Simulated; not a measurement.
# ZrS₂: stiffness from a series of strains

```
CELL_PARAMETERS angstrom
3.63000 0.00000 0.00000
-1.81500 3.14367 0.00000
0.00000 0.00000 5.85000
ATOMIC_POSITIONS crystal
Zr 0.00000 0.00000 0.00000
S 0.33333 0.66667 0.24920
S 0.66667 0.33333 0.75080
```

Atom numbers follow the list: Zr1, S2, S3.

The cell is COD entry 5910006, as deposited and not checked against the literature; nothing was relaxed.

Method: DFT, PBEsol, all-electron LAPW, scalar-relativistic.

The runs use a Γ-centred 10×10×5 k mesh, Fermi–Dirac smearing of 0.01 eV, basis error target 1 meV/atom, no spin polarisation.

The strain is applied along the Cartesian axes of the cell as listed (the other components stay zero). Fractional coordinates are held (clamped ions).

σ is the change of stress from the unstrained cell, whose pressure is -0.36 GPa (positive in compression); in σ tension is positive, so slopes are stress–strain coefficients at that pressure.

Only quantities that a quadratic follows smoothly over the whole series are listed; rougher ones are left out.

```csv
εxx = εyy,σzz (GPa),σxx (GPa)
-0.0300,-4.74,-8.14
-0.0200,-2.99,-5.19
-0.0100,-1.42,-2.48
0.0000,0.00,0.00
0.0100,1.27,2.27
0.0300,3.43,6.26
```

**Question.** Fit the series and read off the stiffness at zero strain.

**Answer.** Least-squares fits y = p0 + p1 x + p2 x² to the rows give σzz (GPa): p1 = 136, p2 = -730; σxx (GPa): p1 = 240, p2 = -1000. So C13 + C23 = 136 GPa and C11 + C12 = 240 GPa, for these axes.

**Question.** One run, at εxx = εyy = 0.0200, is withheld. Predict its row.

**Answer.** The fits give 2.43, 4.38; the run gave 2.41, 4.36.

Cost: 7 timed runs behind this (inputs of 3 atoms) took 14 to 31 s of wall time each (median 23 s), on one thread of Arm Neoverse V2 or Intel Xeon 6975P-C (Granite Rapids). Launch command: `dft run input.yaml --threads 1 --pin off --max-ram 6144MiB --backend cpu --events-out ev --progress --plain --runs-dir out`. The hosts were shared with other jobs. The program was a development build.
